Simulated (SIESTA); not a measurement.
## B2Ru under changes of volume

One of the cells (9.151 Å³/atom); the others are scaled copies at fixed shape and fractional positions:

```
Ru B
1.0
     2.88397    0.00000    0.00000
     0.00000    4.67576    0.00000
     0.00000    0.00000    4.07179
Ru B
2 4
Cartesian
  1.4420 2.3379 0.6140
  0.0000 0.0000 3.4578
  1.4420 3.2310 2.6019
  1.4420 1.4448 2.6019
  0.0000 0.8931 1.4699
  0.0000 3.7827 1.4699
```

| Property | Result |
| --- | --- |
| Program | SIESTA 5.4.2 |
| Functional | PBEsol |
| Potentials or basis | PseudoDojo 0.4 standard (PBEsol files) |
| Basis | DZP (energy shift 0.003 Ry; two zetas on semicore shells) |
| Grid cutoff | 800 Ry |
| Energy shift | 0.003 Ry |
| k mesh | 9 × 6 × 7 |
| Occupations | fermi-dirac, width 0.05 eV |
| Spin | no spin polarisation |

| volume (Å³/atom) | energy over the lowest point (meV/atom) | pressure (GPa) | largest force (eV/Å) |
| --- | --- | --- | --- |
| 8.433 | 29.03 | 20.8 | 0.687 |
| 8.613 | ? | ? | ? |
| 8.792 | 0.00 | 5.7 | 0.645 |
| 9.151 | 1.74 | -6.7 | 0.590 |
| 9.331 | 12.25 | -11.9 | 0.564 |
| 9.510 | 28.36 | -16.7 | 0.626 |

Task: What does the run at 8.613 Å³/atom give?

Result: Energy over the lowest point 10.28 meV/atom; pressure 12.9 GPa; largest force 0.665 eV/Å.

Worked out: A Birch-Murnaghan fit of order 3 (a polynomial in V^(-2/3)) to the other rows has its minimum at 8.95 Å³/atom with B0 = V·E''(V) = 311 GPa and B' = 4.2 at fixed shape and positions, which overstates the stiffness. It gives 10.22 meV/atom at 8.613 Å³/atom, against the run's 10.28, and -dE/dV = 12.8 GPa, against 12.9.

Energies are extrapolated to zero smearing.

Caveats: the basis of atomic orbitals isn't converged, which shifts pressures, moduli and gaps.

Cost: 6 timed runs behind this (PBEsol single point; inputs of 6 atoms) needed 5 to 5.6 min of wall time each (median 5.3 min), on one thread of Arm Neoverse V1. Launch command of the longest: `siesta B2Ru.fdf > B2Ru.out 2>&1`. The hosts were shared, so the times are rough.
